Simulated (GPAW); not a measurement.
Runs of GPAW 26.7.0 on CuO. Symmetry: Cccm, No. 66, orthorhombic system. Conventional cell: a = 3.982 Å, b = 4.307 Å, c = 5.156 Å, α = 90.00°, β = 90.00°, γ = 90.00°. Cu (site symmetry 2/m) has 4 O at 1.95 Å as nearest neighbours. Around O (site symmetry 222) lie 4 Cu at 1.95 Å. Measurements of this composition are mostly on another form, of space group No. 15.

```tsv
task	level	U	cell	k mesh	band path	band points	optimizer	fmax	max steps	gap on the mesh (eV)	pressure (GPa)	relaxed volume (Å³/atom)
single point	PBEsol	-	as given	9 × 9 × 5	-	-	-	-	-	none	-3.7	-
band structure	PBEsol+U	Cu d U = 8 eV	as given	7 × 7 × 4	GXSRAZGYX1A1TY,ZT	100	-	-	-	-	-4.3	-
relaxation of cell and atoms	PBEsol	-	relaxed	6 × 6 × 4	-	-	BFGS	0.02 eV/Å	60	none	0.0	(b)
relaxation of cell and atoms	PBEsol+D3(BJ)	-	relaxed	6 × 6 × 4	-	-	BFGS	0.02 eV/Å	60	none	0.0	(a)
band structure	PBEsol+U	Cu d U = 3 eV	as given	7 × 7 × 4	GXSRAZGYX1A1TY,ZT	100	-	-	-	-	-3.9	-
```

Alike in all rows: potentials or basis PAW data sets generated in the run's folder for this functional, pw; no spin polarisation; cutoff (eV) 800; smearing fermi-dirac 0.05 eV.

Task: Estimate the missing entries.

Result: (a) 10.56; (b) 10.81.

Caveats: with this Cu data set, volumes or pressures lay over 1.5 % or 2 GPa off other programs in two to four cells of ten; the run has no spin polarisation; semilocal functionals often make such compounds metallic where correlation or magnetic order opens a gap, which also shifts bond lengths (some runs); U without spin polarisation on a metal has little footing (some runs); the real-space grid changes only in steps as the cell moves (some runs); pairwise dispersion overbinds metals, which lowers pressure and volume (some runs).

A k mesh can miss the band edges.

A gap of «none» marks a metal or a gap under the smearing width.

Not every run made on this cell is shown here.

Wall-clock times with 4 atoms in the input: PBEsol+U band structure (2 runs), 2.5 to 2.6 min each; PBEsol single point, 3.1 min; PBEsol+D3(BJ) cell relaxation, 5.1 min; PBEsol cell relaxation, 9.6 min. They ran on one thread of various Arm Neoverse and Intel Xeon processors. Each time covers all that its run computed. The hosts were shared with other jobs.
